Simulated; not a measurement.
## Equation of state of CaBr2 and its gap

A database entry relaxed whole under r2SCAN (Pnnm):

```
Ca Br
1.0
     6.58371    0.00000    0.00000
     0.00000    6.93831    0.00000
     0.00000    0.00000    4.33605
Ca Br
2 4
Direct
  0.00000 0.00000 0.00000
  0.50000 0.50000 0.50000
  0.26314 0.33793 0.00000
  0.73686 0.66207 0.00000
  0.76314 0.16207 0.50000
  0.23686 0.83793 0.50000
```

The cell was scaled uniformly, its shape held, and the atoms relaxed at each volume with plane-wave PAW DFT (r2SCAN, 500 eV, 4×4×6 Γ-centred mesh, fermi-dirac occupations of width 0.020 eV; no spin, no spin-orbit coupling). One row is withheld.

```tsv
volume (Å³/atom)	energy over the lowest (meV/atom)	pressure (GPa)	gap over mesh and path (eV)
31.031	9.7	1.68	5.086
31.691	?	?	?
32.351	1.0	0.48	5.151
33.012	0.0	-0.02	5.174
33.672	0.9	-0.44	5.155
34.332	3.4	-0.81	5.105
34.992	7.4	-1.16	5.066
```

Fit the pressures of the other rows to the third-order Birch-Murnaghan form.

With f = [(V₀/V)^(2/3) − 1]/2 and P = 3B₀f(1 + 2f)^(5/2)[1 + 3(B₀′ − 4)f/2], least squares gives V₀ = 33.00 Å³ an atom, B₀ = 23 GPa and B₀′ = 5.5; the rows miss the fit by 0.01 GPa. The slope of the energies differs from these pressures by less than 0.05 GPa.

How does the gap move with volume?

It runs from 5.09 eV at the smallest volume to 5.07 eV at the largest, not along one parabola, so no one slope is given.

What does the withheld row hold?

The fit gives 1.04 GPa at 31.691 Å³; the run gave 1.04 GPa and 4.1 meV an atom. Its gap is 5.122 eV.

Caveats: the shape of the cell was held, so B₀ is an upper bound where the axes differ in stiffness; 0 K, fixed nuclei; the symmetry was kept, and this need not be the phase that is stable at 0 K; one mesh for all volumes; r2SCAN gaps lie as a rule under measured ones; no spin-orbit coupling, which narrows gaps of heavier elements; pressure is positive in compression.

Run times: 8 timed runs behind this (inputs of 6 atoms) took 33 to 71 s of wall time each (median 44 s), on 2 threads of Intel Xeon Platinum 8375C (Ice Lake). Launch command: `dft run input.yaml --threads 2 --pin off --max-ram 5632MiB --backend cpu --events-out ev --progress --plain --runs-dir out`. The hosts were shared, and the program was a development build.
